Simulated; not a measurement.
## How the vibrations of Ag change with volume

Computed with DFT PBEsol, scalar-relativistic, plane waves, PAW. Cutoff 420 eV, 20×20×20 k-points (Γ-centred), Fermi-Dirac smearing of 0.15 eV. No spin polarisation. Phonons by linear response, acoustic sum rule imposed.

The cell, relaxed at this level:
```xyz
1
Lattice="-1.6127 1.6127 1.6127 1.6127 -1.6127 1.6127 1.6127 1.6127 -1.6127" Properties=species:S:1:pos:R:3 pbc="T T T"
Ag    0.0000    0.0000    0.0000
```

In a metal, frequencies depend on the k mesh and the smearing, soft modes most. Some empty bands missed the eigensolver's threshold.

Cells at 0.98 and 1.02 times the equilibrium volume were relaxed in shape and atoms as far as symmetry leaves them free; γ = −d ln ν / d ln V, modes matched by rank. Linear response on a 2×2×2 q mesh; q in fractions of the reciprocal vectors.

Question: Give the frequencies (cm⁻¹) at the three volumes and the mode Grüneisen parameters.

Answer:
| q | 0.98 V | V | 1.02 V | γ | degeneracy |
| --- | --- | --- | --- | --- | --- |
| 0.00 0.00 -0.50 | 24i | 25i | 25i | – | 1 |
| 0.00 0.00 -0.50 | 121 | 116 | 111 | 2.18 | 1 |
| 0.00 0.00 -0.50 | 188 | 178 | 169 | 2.68 | 1 |
| -0.50 -0.50 -0.50 | 175 | 167 | 159 | 2.40 | 3 |

i marks imaginary modes: the cell is unstable against these displacements at all three volumes, and γ isn't given for them.

Question: What pressures hold the two strained cells, and what bulk modulus follows?

Answer: 2.47 GPa at 0.98 V and -2.16 GPa at 1.02 V, so B = −dP/d ln V ≈ 116 GPa.

This bcc form isn't the element's structure at ambient conditions.

Cost: 6 runs of about 1.9 core-minutes in all, on AMD EPYC 9R45 (Zen 5) (shared hosts).